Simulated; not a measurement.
Mg2Ge:

```
CELL_PARAMETERS angstrom
0.00000 3.18900 3.18900
3.18900 0.00000 3.18900
3.18900 3.18900 0.00000
ATOMIC_POSITIONS crystal
Ge 0.00000 0.00000 0.00000
Mg 0.75000 0.75000 0.75000
Mg 0.25000 0.25000 0.25000
```

- Program: an electronic-structure code
- Task: single point
- Functional: PBE
- Potentials or basis: built-in PAW
- Cutoff: 420 eV (not typed: the program's choice for these potentials)
- k mesh: 7 × 7 × 7
- Occupations: fermi-dirac, width 0.05 eV
- Spin: no spin polarisation

On this cell: pressure 1.0 GPa; largest force zero by symmetry; band gap on the k mesh 0.28 eV, indirect (least direct gap 1.06 eV).

The same run follows on a disturbed copy (atoms moved at random, drawn with an rms of 0.05 Å):

```
Ge Mg
1.0
     0.00000    3.18900    3.18900
     3.18900    0.00000    3.18900
     3.18900    3.18900    0.00000
Ge Mg
1 2
Cartesian
  0.0240 0.0022 -0.0280
  4.7824 4.7555 4.7935
  1.5980 1.5903 1.5909
```

Problem. What does the disturbed cell give?

Solution. The energy moves by +2.0 meV/atom; pressure 1.1 GPa; largest force 0.223 eV/Å; band gap on the k mesh 0.25 eV, indirect (least direct gap 1.04 eV).

Forces in eV/Å, atoms in the order of the input:
```
Ge  -0.122 -0.095  0.161
Mg   0.080  0.122 -0.123
Mg   0.042 -0.027 -0.037
```

Stress tensor (GPa, compression positive):
```
 1.06  0.08 -0.13
 0.08  1.07 -0.05
-0.13 -0.05  1.06
```

Caveats: odd divisions of the mesh miss points on the zone boundary, where band edges often lie, so the gap on the mesh can be too wide.

A k mesh can miss the band edges.

Timing: of two timed runs behind this (PBE single point; inputs of 3 atoms), the shorter needed 1.2 s of wall time and the longer 16 s, on one thread of Intel Xeon at 2.3 GHz. Launch command: `dft run input.yaml --threads 1 --pin off --max-ram 3584MiB --backend cpu --events-out ev --progress --plain --runs-dir out`. The hosts were shared, and the program was a development build.
